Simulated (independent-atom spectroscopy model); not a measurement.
# CoSiCu₂S₄: calculated X-ray and electron spectroscopy data

Density 3.977 g/cm³ (from a cell in the Crystallography Open Database); formula mass 342 g/mol; mass fractions Co 17.2 %, Si 8.2 %, Cu 37.1 %, S 37.5 %.

**Electron mean free paths.** Calculated: TPP-2M for λ, Dirac partial waves of free atoms for elastic scattering, and the effective attenuation length L = λ(1 − 0.738 ω), ω being the single-scattering albedo. The TPP-2M gap parameter is set to 0, which shortens the paths if the solid is an insulator. Both formulas are extrapolated above 2 keV.

TPP-2M valence count per formula unit: 59; free-electron plasmon energy 23.8 eV.

```
energy (eV)  inelastic λ (nm)  elastic (nm)  transport (nm)  albedo  attenuation length (nm)
        100             0.534         0.385           0.791   0.403                    0.375
        200             0.707         0.513            1.28   0.355                    0.522
        300             0.893         0.625            1.88   0.322                    0.681
       1200              2.40          1.39            10.6   0.184                     2.07
       1270              2.50          1.44            11.5   0.178                     2.17
       3000              4.98          2.55            41.2   0.108                     4.58
       3790              6.03          3.02            59.6   0.092                     5.62
       5000              7.60          3.70            92.3   0.076                     7.17
```

**Photoelectron survey.** Simulated without chemical shifts from Dirac-Slater cross sections, dipole angular factors and TPP-2M paths; analyser transmission is flat. The TPP-2M gap parameter is set to 0, which shortens the paths if the solid is an insulator. Listed are full shells bound by more than 14 eV, with kinetic energy above 150 eV and area above 1 % of the strongest (a doublet is listed only if both partners pass the cuts on binding and kinetic energy, and then whole if its stronger partner passes 1 %); Auger lines and the 2s levels of N, O and F are left out, and shallow levels are bands in real solids.

Conditions: photon energy 1486.7 eV, 45° between source and analyser.

Peaks as binding energy (eV) (assignment, relative intensity): 58.9 (Co 3p3/2, 7.6), 59.9 (Co 3p1/2, 4.0), 75.1 (Cu 3p3/2, 19.5), 77.3 (Cu 3p1/2, 10.2), 99.2 (Si 2p3/2, 3.4), 99.8 (Si 2p1/2, 1.7), 101.0 (Co 3s, 4.5), 122.5 (Cu 3s, 10.4), 149.7 (Si 2s, 5.1), 162.5 (S 2p3/2, 26.4), 163.6 (S 2p1/2, 13.5), 230.9 (S 2s, 29.2), 778.1 (Co 2p3/2, 43.8), 793.2 (Co 2p1/2, 22.4), 925.1 (Co 2s, 13.7), 932.7 (Cu 2p3/2, 100.0), 952.3 (Cu 2p1/2, 50.5), 1096.7 (Cu 2s, 24.2).

**Electron-excited X-ray lines.** Line intensities are computed for a thin foil, without absorption or detector efficiency. Only a fixed set of main lines is modelled (Kα, Kβ; from Sc Lℓ, Lη, Lα, Lβ1-4,6,15, Lγ1-3; from Gd Mα and Mβ, which are rough), and Siegbahn partners within 80 eV are merged at their weighted mean. Lines under 0.5 % are left out.

Conditions: 200 keV beam, spectrum up to 40 keV.

```tsv
energy (keV)	assignment	relative intensity
0.678	Co Lℓ	2.0
0.693	Co Lη	0.52
0.776	Co Lα1,2	22.3
0.791	Co Lβ1	6.4
0.811	Cu Lℓ	3.3
0.831	Cu Lη	0.78
0.866	Co Lβ3,4	1.2
0.929	Cu Lα1,2	53.5
0.949	Cu Lβ1	13.8
1.022	Cu Lβ3,4	2.7
1.740	Si Kα1,2	23.1
1.836	Si Kβ1,3	0.64
2.307	S Kα1,2	100.0
2.464	S Kβ1,3	6.2
6.925	Co Kα1,2	26.8
7.649	Co Kβ1,3	3.6
8.041	Cu Kα1,2	51.1
8.905	Cu Kβ1,3	6.8
```

**X-ray fluorescence.** Simulated primary fluorescence of a thick homogeneous sample (Sherman equation, xraylib cascade cross sections); no secondary enhancement or detector response. Only a fixed set of main lines is modelled (Kα, Kβ; from Sc Lℓ, Lη, Lα, Lβ1-4,6,15, Lγ1-3; from Gd Mα and Mβ, which are rough), and Siegbahn partners within 80 eV are merged at their weighted mean. Lines under 1 keV or 0.3 % are left out.

Conditions: 17.479 keV photons, incidence 60°, take-off 40° from the surface.

```tsv
energy (keV)	assignment	relative intensity	depth (μm)
2.307	S Kα1,2	0.51	1.5
6.925	Co Kα1,2	36.7	13
7.649	Co Kβ1,3	6.2	16
8.041	Cu Kα1,2	100.0	12
8.905	Cu Kβ1,3	16.7	15
```

The depth is the 1/e sampling depth of each line in this geometry.
